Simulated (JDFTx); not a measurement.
Set up this calculation in JDFTx 1.7.0 (patched build), as the native input.

* Task: single point
* Functional: r2SCAN
* Potentials or basis: SG15-PBE-1.2 with smoothed tails
* Cutoff: 1361 eV
* Density cutoff: 10885 eV
* k mesh: 3 × 3 × 2
* Occupations: fermi-dirac, width 0.05 eV
* Spin: no spin polarisation
* Local potential set to -Z/r beyond: 6 bohr
* Bands: 27
* Density cutoff over wavefunction cutoff: 8
* Max SCF steps: 100
* SCF threshold on the energy: 1e-09 Ha
* Solver of the electrons: scf
* Further solve for the empty bands: yes

The system is PbO (Litharge).

```
Pb O
1.0
     3.99000    0.00000    0.00000
     0.00000    3.99000    0.00000
     0.00000    0.00000    5.01000
Pb O
2 2
Direct
  0.50000 0.00000 0.76000
  0.00000 0.50000 0.24000
  0.50000 0.50000 0.00000
  0.00000 0.00000 0.00000
```

One way to write it, as run:

PbO.in

```
lattice \
    3.9900000000     0.0000000000     0.0000000000 \
    0.0000000000     3.9900000000     0.0000000000 \
    0.0000000000     0.0000000000     5.0100000000
latt-scale 1.889726124626 1.889726124626 1.889726124626
coords-type Lattice
ion Pb     0.5000000000     0.0000000000     0.7600000000 1
ion Pb     0.0000000000     0.5000000000     0.2400000000 1
ion O      0.5000000000     0.5000000000     0.0000000000 1
ion O      0.0000000000     0.0000000000     0.0000000000 1

ion-species pseudo/Pb.upf
ion-species pseudo/O.upf
elec-cutoff 50 400
elec-ex-corr mgga-x-r2scan mgga-c-r2scan
kpoint-folding 3 3 2
elec-smearing Fermi 0.0018374661
elec-n-bands 27
electronic-SCF nIterations 100 energyDiffThreshold 1e-09
electronic-minimize nIterations 30 energyDiffThreshold 1e-7
converge-empty-states yes
forces-output-coords Cartesian

dump-name run.$VAR
dump End Ecomponents EigStats BandEigs Kpoints Forces Stress ElecDensity KEdensity
```

Potentials or basis: SG15-PBE-1.2 with smoothed tails.

Run with:

```bash
$ jdftx -c 1 -i PbO.in -o PbO.out
```

Results of the run:

- Pressure: -0.6 GPa
- Largest force: 0.362 eV/Å
- Band gap on the k mesh: 2.27 eV, indirect (least direct gap 2.68 eV)

Caveat: the k mesh is coarse (spacing up to 0.63 Å⁻¹), so the values aren't converged; meta-GGA forces are noisy on this grid; the potentials were made for another functional, which shifts forces and pressure; spin-orbit coupling is left out, which as a rule narrows the gap of such compounds by several tenths of an eV; an odd mesh through Γ misses points on the zone boundary, where band edges often lie.

Run time: 6.6 min on 1 thread of Arm Neoverse V1, with other jobs on the host, peak memory 0.3 GiB.
